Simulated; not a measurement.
# CuRhO2: energy against volume, part 2 of 2

The task, for CuRhO2: follow energy and moments against volume.

DFT PBE, scalar-relativistic, plane waves, PAW.

### Step 6. V/V0 = 1.3, start: large parallel starting moments

input.yaml

```yaml
crystal:
  lattice:
    - [1.6780170028, 0.9688035682, 6.2445899172]
    - [-1.6780170028, 0.9688035682, 6.2445899172]
    - [0.0, -1.9376071365, 6.2445899172]
  atoms:
    - { symbol: Cu, position: [0.0, 0.0, 0.0], spin: 2.5 }
    - { symbol: Rh, position: [0.5, 0.5, 0.5], spin: 2.5 }
    - { symbol: O, position: [0.111, 0.111, 0.111] }
    - { symbol: O, position: [0.889, 0.889, 0.889] }
basis:
  ecutwfc: 420
kpoints:
  mp_grid: { grid: [12, 12, 12] }
hamiltonian:
  xc: pbe
scf:
  occupations: { method: gaussian, width: 0.02 }
output:
  forces: true
  stress: true
  eigenvalues: true
  populations: true
  write_density: true
  write_potential: true
  elf: true
  volumetric_format: npy
magnetization:
  spin_polarized: true
```

The run is started by

```console
dft run input.yaml --threads 1 --pin off --max-ram 2560MiB --backend cpu --events-out ev --progress --plain --runs-dir out
```

Output:

```text
Warning: where an SCF of this run starts from atoms to list the orders of its open shells, Cu (site 0, from 0) starts with 1.00 μB on its 4s shell, in the place of the 2.50 μB that the deck gives it: its open shells can hold no more by Hund's first rule. To start from spheres of the given moment, type scf.initial_density.shell_occupations: []
Warning: RAYON_NUM_THREADS=1 ignored (pool sized by the plan → 1); use --threads N
basis.fft_grid_basis auto: the FFT boxes are laid along the combinations [[1, -1, 0], [0, 1, 0], [0, -1, 1]] of the cell's own vectors, 3.356, 6.538 and 3.356 Å long. The dense box has 24×45×24 points. Along the cell's own vectors, as sized, it would have 45×45×45, 3.52 times as many. Of the 12 symmetry operations that the crystal satisfies within crystal.symmetry.tolerance (time reversal apart; of a slab, those that keep its plane) the dense box along the cell's own vectors carries 12, and the one as laid loses 8 of those. basis.fft_grid_basis: typed keeps the cell's own vectors: state it where this run's energies or levels are differenced outside the engine with another run's, or held beside a run that keeps those vectors. Those combinations have planes normal to reciprocal vector 3, as the cell's own vectors have. Each planar average written beside output.write_density, output.write_potential has a row for each plane of the box: 24. The volumetric files lie along those combinations, not along the cell's own vectors: a cube or XSF file states them, and fields.json those of NumPy files.
Engine: dft, aarch64-unknown-linux-gnu
Pseudopotentials: kind: paw
Pseudopotential: Cu, paw, valence charge 19, recommended cutoff 420 eV (normal), Cu.paw
Pseudopotential: Rh, paw, valence charge 17, recommended cutoff 420 eV (normal), Rh.paw
Pseudopotential: O, paw, valence charge 6, recommended cutoff 420 eV (normal), O.paw
Functional definition: PBE
  parameter kappa = 0.804
  parameter beta = 0.06672455060314922
  exchange = pbe_x(kappa = kappa, mu = beta*pi^2/3)
  correlation = pbe_c(beta = beta)
Crystal: 4 atoms, lattice volume = 60.910 Å³
Basis set: ecut = 420 eV, 1209 PW (Γ), FFT grids on a1−a2, a2, −a2+a3, exchange–correlation on 48×90×48 points (8 copies of the dense FFT grid, shifted against one another)
Bands: 32, of which v1, the nominal top of the filled ones, is band 24 counted from 1 (23 counted from 0)
Symmetry: 12 space group operations
Space group: R-3m (ITA 166), of the structure as read, at distance tolerance 3.9e-5 Å
Magnetic group: BNS 166.97 (UNI 1327), of the structure as read, at distance tolerance 3.9e-5 Å
k-points: 189 of 1728
Non-local potential: Cu, projectors of the file, l = 0: 3, l = 1: 2, l = 2: 3, l = 3: 1
Non-local potential: Rh, projectors of the file, l = 0: 3, l = 1: 2, l = 2: 2, l = 3: 1
Non-local potential: O, projectors of the file, l = 0: 2, l = 1: 2, l = 2: 1
PAW form: soft (Blöchl's): semilocal exchange-correlation on the pseudo side does not see the compensation charge
PAW one-centre angular grid: Cu, 590 points (default); XC on 64 Gauss nodes
PAW one-centre angular grid: Rh, 590 points (default); XC on 64 Gauss nodes
PAW one-centre angular grid: O, 110 points (default); XC on 64 Gauss nodes
Initial density: superposition of atomic densities (chi_scale 0.1, normalization cell, long waves kept (reshape's long-wave potential 0.72 eV rms))
Starting moments: Σ|m| = 5 μB on 2 of 4 sites
Initial wavefunctions: pseudopotential atomic-orbital guess
Functional: x = pbe(κ = 0.804, μ = 0.2195149727645171), c = pbe(β = 0.06672455060314922)
SCF iter   1: F=—  HF=-14160.613852 eV  |F-HF|=—  |Δ(HF+E_count)|=         —  Δρ=9.09e-2 (↑9.09e-2 ↓7.34e-2)  dr2=1.41e1  dr2_m=1.21e0  M=0.593 μB ∫|m|=0.744 μB  β_m=0.30  ethr=3.10e-3  ⟨swp⟩=5.7  Hψ=46899  notcnv=0
Mixer restart at iter 1: flushing history
preconditioner: auto → Kerker (q_TF=auto, 2.622 Å⁻¹)  [metal: Δε(μ)=0.002 eV  Ē_g=11.174 eV  σ=0.020 eV  W_gap=0.05  n_scr=22 (ndim 8)  ℏωp=26.9 eV  f_vac=0.068  D(μ)=4.61/eV (n_scr^D=42)]
spin=Collinear: Kerker preconditioning applied to the charge; magnetization (m = ρ↑ − ρ↓) channel mixes plain (no charge-response kernel on spin).
SCF iter   2: F=—  HF=-14159.551231 eV  |F-HF|=—  |Δ(HF+E_count)|=    1.06e0  Δρ=6.28e-2 (↑6.28e-2 ↓4.94e-2)  dr2=4.16e0  dr2_m=9.16e-1  M=0.202 μB ∫|m|=0.477 μB  β_m=0.41  ethr=3.10e-3  ⟨swp⟩=2.2  Hψ=24960  notcnv=0  defer=1114
SCF iter   3: F=—  HF=-14159.464758 eV  |F-HF|=—  |Δ(HF+E_count)|=   8.65e-2  Δρ=3.33e-2 (↑3.33e-2 ↓2.87e-2)  dr2=1.82e0  dr2_m=2.34e-1  M=0.023 μB ∫|m|=0.255 μB  β_m=0.47  ethr=3.10e-3  ⟨swp⟩=2.0  Hψ=20525  notcnv=0  defer=1172
SCF iter   4: F=—  HF=-14159.296328 eV  |F-HF|=—  |Δ(HF+E_count)|=   1.68e-1  Δρ=1.78e-2 (↑1.48e-2 ↓1.78e-2)  dr2=4.69e-1  dr2_m=1.23e-2  M=0.000 μB ∫|m|=0.098 μB  β_m=0.57  ethr=3.10e-3  ⟨swp⟩=2.2  Hψ=17335  notcnv=0  defer=1167
SCF iter   5: F=—  HF=-14159.298887 eV  |F-HF|=—  |Δ(HF+E_count)|=   2.56e-3  Δρ=4.55e-3 (↑3.89e-3 ↓4.55e-3)  dr2=1.58e-1  dr2_m=2.25e-3  M=0.000 μB ∫|m|=0.066 μB  β_m=0.76  ethr=9.77e-4  ⟨swp⟩=2.0  Hψ=19526  notcnv=0  defer=1187
SCF iter   6: F=—  HF=-14159.284451 eV  |F-HF|=—  |Δ(HF+E_count)|=   1.44e-2  Δρ=2.76e-3 (↑2.41e-3 ↓2.76e-3)  dr2=5.12e-2  dr2_m=4.56e-4  M=0.000 μB ∫|m|=0.023 μB  β_m=0.88  ethr=3.29e-4  ⟨swp⟩=2.0  Hψ=13933  notcnv=0  defer=1187
SCF iter   7: F=—  HF=-14159.279490 eV  |F-HF|=—  |Δ(HF+E_count)|=   4.96e-3  Δρ=2.28e-3 (↑1.27e-3 ↓2.28e-3)  dr2=8.37e-3  dr2_m=7.88e-4  M=0.000 μB ∫|m|=0.005 μB  β_m=0.77  ethr=1.07e-4  ⟨swp⟩=2.1  Hψ=15333  notcnv=0  defer=1187
SCF iter   8: F=—  HF=-14159.278478 eV  |F-HF|=—  |Δ(HF+E_count)|=   1.01e-3  Δρ=1.25e-3 (↑9.08e-4 ↓1.25e-3)  dr2=1.96e-3  dr2_m=2.65e-4  M=0.000 μB ∫|m|=0.004 μB  β_m=0.88  ethr=1.74e-5  ⟨swp⟩=2.1  Hψ=16189  notcnv=0  defer=1191
SCF iter   9: F=—  HF=-14159.278697 eV  |F-HF|=—  |Δ(HF+E_count)|=   2.20e-4  Δρ=3.46e-4 (↑3.46e-4 ↓2.18e-4)  dr2=2.02e-4  dr2_m=4.91e-6  M=0.000 μB ∫|m|=0.002 μB  β_m=0.94  ethr=4.09e-6  ⟨swp⟩=2.6  Hψ=17905  notcnv=0  defer=1192
SCF iter  10: F=—  HF=-14159.278714 eV  |F-HF|=—  |Δ(HF+E_count)|=   1.62e-5  Δρ=1.90e-4 (↑1.71e-4 ↓1.90e-4)  dr2=6.17e-5  dr2_m=1.90e-6  M=0.000 μB ∫|m|=0.001 μB  β_m=0.91  ethr=4.21e-7  ⟨swp⟩=2.0  Hψ=14546  notcnv=0  defer=1192
SCF iter  11: F=—  HF=-14159.278326 eV  |F-HF|=—  |Δ(HF+E_count)|=   3.88e-4  Δρ=4.91e-5 (↑4.58e-5 ↓4.91e-5)  dr2=3.51e-6  dr2_m=1.62e-8  M=0.000 μB ∫|m|=0.000 μB  β_m=0.96  ethr=1.29e-7  ⟨swp⟩=2.0  Hψ=15522  notcnv=0  defer=1192
SCF iter  12: F=—  HF=-14159.278327 eV  |F-HF|=—  |Δ(HF+E_count)|=   1.24e-6  Δρ=1.54e-5 (↑1.54e-5 ↓1.46e-5)  dr2=4.80e-7  dr2_m=3.13e-10  M=0.000 μB ∫|m|=0.000 μB  β_m=0.98  ethr=7.32e-9  ⟨swp⟩=2.2  Hψ=17416  notcnv=0  defer=1192
SCF iter  13: F=—  HF=-14159.278327 eV  |F-HF|=—  |Δ(HF+E_count)|=   1.13e-7  Δρ=9.60e-6 (↑9.60e-6 ↓8.28e-6)  dr2=1.09e-7  dr2_m=3.42e-10  M=0.000 μB ∫|m|=0.000 μB  β_m=0.96  ethr=1.00e-9  ⟨swp⟩=2.0  Hψ=17050  notcnv=0  defer=1192
SCF iter  14: F=—  HF=-14159.278327 eV  |F-HF|=—  |Δ(HF+E_count)|=   3.88e-8  Δρ=2.30e-6 (↑2.23e-6 ↓2.30e-6)  dr2=1.10e-8  dr2_m=1.66e-10  M=0.000 μB ∫|m|=0.000 μB  β_m=0.92  ethr=2.08e-10  ⟨swp⟩=11.4  Hψ=80662  notcnv=0
SCF iter  15: F=-14159.278327 eV  HF=-14159.278327 eV  |F-HF|=5.38e-9  |Δ(HF+E_count)|=   1.10e-8  Δρ=2.24e-6 (↑2.22e-6 ↓2.24e-6)  dr2=8.63e-9  dr2_m=4.11e-11  M=0.000 μB ∫|m|=0.000 μB  ethr=2.28e-11  ⟨swp⟩=6.0  Hψ=55210  notcnv=0
SCF 1 converged in 15 iterations: F = -14159.278327 eV  dr2 = 8.63e-9
WARN: the starting moments were not kept: the SCF closed with an absolute magnetisation of 5.7e-6 μB, where they sum to 5 μB in size (2 sites). That is at most 0.1 of that sum. Measured as dr2_m measures the in/out step, that magnetisation stands 1.0e-11 eV from none, at or under the dr2_threshold of 1.0e-7 eV: it is no larger than a step whose dr2_m would equal this threshold. The system may hold no moment; this SCF shows only that its start led to no more than that. To try another start: raise the starting moments (crystal.atoms[].spin, magnetization.per_species, magnetization.initial_magnetization, or on a non-collinear deck that types none of these the spinor_matrix: blocks that start its atoms; where the total moment is fixed, keep their sum and leave initial_magnetization as it is; typed ones take the place of any that the run laid by itself, positive ones on a crystal's lanthanoids without a Hubbard term where scf.initial_density.shell_occupations: [] is typed) or, if the notice of its spin-set hold's release reads "site moments contracting" or "site moments show no strong build", lengthen the hold (scf.mixing.spin_hold: { on: { confirm: 4 } }). Each may lead to a state that holds a moment. A second SCF, from the converged charge density, with the starting moments and any scf.initial_density.shell_occupations laid on it anew, would have followed, and was not run: the deck does not ask for one (magnetization.retry_lost_moments is false, the default). To let it run, set magnetization.retry_lost_moments: true and run the deck again, where that key's refused combinations let it; where memory then withholds it, that run's warning says so.
SCF converged after 15 iterations
Magnetization: 0.0000 μB (24.0000 up, 24.0000 down)
Absolute magnetization: 0.0000 μB (∫|ρ↑−ρ↓|, with the PAW one-centre terms)
Spin contamination: 0.0000 ħ² per cell (⟨S²⟩ above its minimum at these occupations)
Per-site moments (μB) at R_I (Å): [(-1.2600191609423795e-6, 0.8577724825013849), (1.2517162050532005e-6, 0.9076734463993704), (-7.049525233166635e-7, 0.8577724825013849), (-7.049525232476669e-7, 0.8577724825013855)]
Free energy (F): -14159.278327 eV
Harris-Foulkes:  -14159.278327 eV  (|F-HF|=5.38e-9)
Internal energy: -14159.278327 eV  (E = F + TS)
E sigma→0 (E₀):  -14159.278327 eV
Fermi energy:    8.204106 eV
--- Per-component energies (eV) ---
  E_band       = -819.079455
  E_kinetic    = 1204.342626
  E_local      = -8283.195851  (includes V_loc(G=0)·N_el)
  E_nonlocal   = 851.886435
  E_hartree    = 3392.673041
  E_xc         = -449.101503
  E_vxc        = -568.877109  (∫ρ·V_xc dr)
  E_paw        = -5573.163760  (= ΣΔE_a)
  E_vpaw       = -808.581792  (= ΣTr[D̂ρ^β])
  E_aug_tail   = 0.005702  (compensation charges beyond the density's cutoff)
  E_ewald      = -5302.725017
  E_smearing   = -0.000000  (= −TS)
  E_closure    = -0.000000  (closes the sum)
  Σ components = -14159.278327   (vs F -14159.278327, Δ=0.00e0)
--- Forces (eV/Å), atoms counted from 1 ---
  atom   1  Cu     0.00000000     0.00000000     0.00000000
  atom   2  Rh     0.00000000     0.00000000    -0.00000000
  atom   3  O      0.00000000     0.00000000    -0.09587716
  atom   4  O      0.00000000    -0.00000000     0.09587716
  max |Σ_I F_I| component: 1.39e-17 eV/Å
--- Stress (GPa, compression-positive) ---
      -19.960153       0.000000       0.000000
        0.000000     -19.960153       0.000000
        0.000000       0.000000     -28.676202
  P = ⅓ Tr σ = -22.8655 GPa (-228.655 kbar)
--- Band table (eV; the first three rows and the last of 378) ---
  k-point 0 ↑: bands = ["-103.2610", "-70.1779", "-60.7682", "-60.6020", "-60.6020", "-38.0757", "-38.0757", "-37.8879", "-10.2980", "-9.3877", "2.0335", "2.9880", "2.9880", "5.1304", "5.5534", "5.8429", "5.8429", "6.6056", "6.6056", "6.7237", "6.7237", "6.9607", "6.9607", "7.5793", "9.1686", "10.3003", "10.3003", "14.1064", "14.5985", "19.6048", "21.9062", "21.9062"]
  k-point 1 ↑: bands = ["-103.2610", "-70.1776", "-60.7682", "-60.6021", "-60.6020", "-38.0795", "-38.0766", "-37.8874", "-10.2605", "-9.4012", "2.1082", "2.9613", "3.0362", "5.1792", "5.3513", "5.6707", "5.8250", "6.6107", "6.6398", "6.7212", "6.7280", "7.0577", "7.1121", "7.5958", "9.2740", "10.1390", "10.2581", "14.2804", "14.7798", "19.7801", "20.8115", "21.4040"]
  k-point 2 ↑: bands = ["-103.2610", "-70.1770", "-60.7681", "-60.6025", "-60.6021", "-38.0897", "-38.0790", "-37.8858", "-10.1564", "-9.4382", "2.3176", "2.9213", "3.1682", "4.6900", "5.3533", "5.3939", "5.9654", "6.6007", "6.7009", "6.7044", "6.7430", "7.2059", "7.3922", "7.6422", "9.4636", "9.8335", "10.1561", "14.6932", "15.3000", "18.7448", "20.2934", "20.5061"]
  k-point 188 ↓: bands = ["-103.2610", "-70.1778", "-60.7682", "-60.6019", "-60.6019", "-38.0757", "-38.0757", "-37.8879", "-10.2483", "-9.4536", "2.7182", "3.0238", "3.0238", "3.7764", "5.5357", "5.5357", "5.6566", "6.6298", "6.6298", "6.8962", "6.8962", "7.1402", "7.1402", "8.0095", "10.1374", "10.1801", "10.1801", "12.0640", "16.2530", "18.9690", "21.9375", "21.9375"]
--- Löwdin populations: 4 sites ---
  site symbol       q [e]    m [muB]
     0     Cu     18.4416    -0.0000
     1     Rh     16.0048     0.0000
     2      O      6.7008    -0.0000
     3      O      6.7008    -0.0000
  spilling = 0.003166 (of n_electrons = 48.000000)
```

Run time: 68 s. Hardware: 1 thread of Arm Neoverse V2, shared host; peak memory 0.72 GiB.

Site by site:

| atom | Löwdin electrons |
| --- | --- |
| Cu1 | 18.44 |
| Rh2 | 16.00 |
| O3 | 6.70 |
| O4 | 6.70 |

The Löwdin counts miss 0.15 of the 48 electrons, which the atomic orbitals do not span, so they are no charges.

The maps below are laid out on this run's own conventional cell (a, b, c = 3.356, 3.356, 18.734 Å).

Density in a lattice plane of the grid's cell (edges 3.36 and 18.73 Å, at 0.000 of the third edge), which holds Cu and Rh and O.

Values in e/Å³, 12 rows by 6 columns:
```
 2.94  0.91  0.12  0.04  0.12  0.91
 0.26  0.21  0.38  0.73  0.38  0.21
 0.02  0.03  0.11  0.20  0.11  0.04
 0.04  0.07  0.19  0.35  0.19  0.07
 0.08  0.07  0.11  0.17  0.11  0.08
15.01  6.10  0.41  0.14  0.41  6.10
 0.08  0.08  0.11  0.17  0.11  0.07
 0.04  0.07  0.19  0.35  0.19  0.07
 0.02  0.04  0.11  0.20  0.11  0.03
 0.26  0.21  0.38  0.73  0.38  0.21
 2.94  0.91  0.12  0.04  0.12  0.91
70.38  6.99  0.21  0.06  0.21  6.99
```
Columns run along the first of these edges and rows up along the second, over one cell in 6 and 12 even steps from the bottom left corner. Atoms in the plane (fractional): Cu at (0.00, 0.00), Rh at (0.00, 0.50), O at (0.00, 0.11), O at (0.00, 0.89).

ELF in the same plane.

Ten even steps from ' ' (0.01) to '@' (0.93):
```
....      ..
++%%::  ::%%
##++..==..++
    ..::..  
    ..--..  
    ......  
  ..........
      ..    
++::::++::::
%%##..  ..##
++::::++::::
      ..    
  ..........
    ......  
    ..--..  
    ..::..  
##++..==..++
++%%::  ::%%
....      ..
@@--..  ..--
```
Columns run along the first of these edges and rows up along the second, over one cell in 6 and 20 even steps from the bottom left corner. Atoms in the plane (fractional): Cu at (0.00, 0.00), Rh at (0.00, 0.50), O at (0.00, 0.11), O at (0.00, 0.89).

Both are smooth fields of the valence electrons: close to the nuclei they are not physical.

Outside the cores ELF peaks at 0.86 on the O–Cu line, 0.7 Å from O; 0.85 in the shell around O, 0.6 Å from O; 0.84 on the O–Rh line, 0.7 Å from O.

This run gives -3539.8196 eV/atom at zero smearing, pressure -22.87 GPa, largest force 0.096 eV/Å and a gap of 0.38 eV on the mesh. The moments have vanished. The log warns that the starting moments were lost.

### Step 7. Summary: the volume

The cell is scaled evenly at fixed fractional positions; V0 is the volume of the base cell. Start: large parallel starting moments.

| V/V0 | energy above the lowest (meV/atom) | pressure (GPa) |
| --- | --- | --- |
| 1.06 | 0.00 | -3.8 |
| 1.12 | 34.1 | -11.3 |
| 1.20 | 121 | -18.0 |
| 1.30 | 273 | -22.9 |

### Step 8. What came out

The summary covers parts 1 to 2.

| quantity | value |
| --- | --- |
| lowest point, start “large parallel starting moments” | V/V0 = 1.06 |

For the start “large parallel starting moments” the lowest point lies at V/V0 = 1.06, the smallest volume tried; all points are expanded cells, and the minimum lies below them. From this start no run keeps a moment; that shows where this start leads, and other orders were not tried at these volumes. The listed cell is far from this method's equilibrium (6.7 GPa, forces up to 1.50 eV/Å), so its values are not those of the relaxed crystal.
